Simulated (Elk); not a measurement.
**Where the states of Li lie**

```xyz
3
Lattice="4.9489 0.0000 0.0000 -2.4744 4.2858 0.0000 0.0000 0.0000 2.8888" Properties=species:S:1:pos:R:3 pbc="T T T"
Li    0.0000    0.0000    0.0000
Li    2.4744    1.4286    1.4444
Li    0.0000    2.8572    1.4444
```

Structure from Materials Project entry mp-1063005 (possibly hypothetical), not relaxed further.

Theory: Elk 11.2.3 with local patches, DFT, PBE, all-electron APW+lo, Dirac cores, scalar-relativistic bands.

Numerical set-up: a Γ-centred 8×8×11 k mesh, Fermi–Dirac smearing of 0.0544 eV, R·Kmax = 8 on the mean sphere radius, lmax = 10, no spin polarisation; no run of a second program bears this one out, and levels, gaps and moments can depend on Elk's basis and start.

States per eV and cell, averaged over 0.6 eV, from -3.8 to 5.9 eV, with energies (bin centres) from the Fermi level; empty bins are left out. The partial columns, the largest 4 alone, are parts inside the muffin-tin spheres by angular momentum, or the part between the spheres (interstitial), summed over atoms of an element.

| E (eV) | total | interstitial | Li p | Li s | Li d |
| --- | --- | --- | --- | --- | --- |
| -3.6 | 0.09 | 0.08 | 0.00 | 0.01 | 0.00 |
| -3.0 | 0.44 | 0.39 | 0.01 | 0.04 | 0.00 |
| -2.4 | 0.70 | 0.61 | 0.02 | 0.06 | 0.00 |
| -1.9 | 0.81 | 0.71 | 0.04 | 0.06 | 0.00 |
| -1.3 | 0.97 | 0.85 | 0.06 | 0.06 | 0.00 |
| -0.7 | 1.21 | 1.05 | 0.10 | 0.06 | 0.00 |
| -0.1 | 1.39 | 1.20 | 0.14 | 0.05 | 0.00 |
| 0.5 | 1.61 | 1.38 | 0.19 | 0.04 | 0.00 |
| 1.0 | 1.31 | 1.11 | 0.17 | 0.02 | 0.00 |
| 1.6 | 0.78 | 0.67 | 0.10 | 0.01 | 0.00 |
| 2.2 | 0.59 | 0.50 | 0.08 | 0.01 | 0.00 |
| 2.8 | 0.47 | 0.39 | 0.06 | 0.01 | 0.00 |
| 3.3 | 2.01 | 1.69 | 0.21 | 0.10 | 0.02 |
| 3.9 | 1.57 | 1.31 | 0.19 | 0.06 | 0.02 |
| 4.5 | 1.28 | 1.06 | 0.16 | 0.04 | 0.01 |
| 5.1 | 1.38 | 1.14 | 0.18 | 0.04 | 0.02 |
| 5.7 | 1.24 | 1.02 | 0.16 | 0.04 | 0.01 |

Problem. Which of the resolved shells contributes most within 0.3 eV of the Fermi level?

Solution. Li p, with 11 % of all states there; Li s follows with 3 %.

Cost: the Elk run behind this (3 atoms in its input) took 3.6 min of wall time on one thread of Arm Neoverse V1. Launch command: `OMP_NUM_THREADS=1 elk`. The host was shared with other jobs.
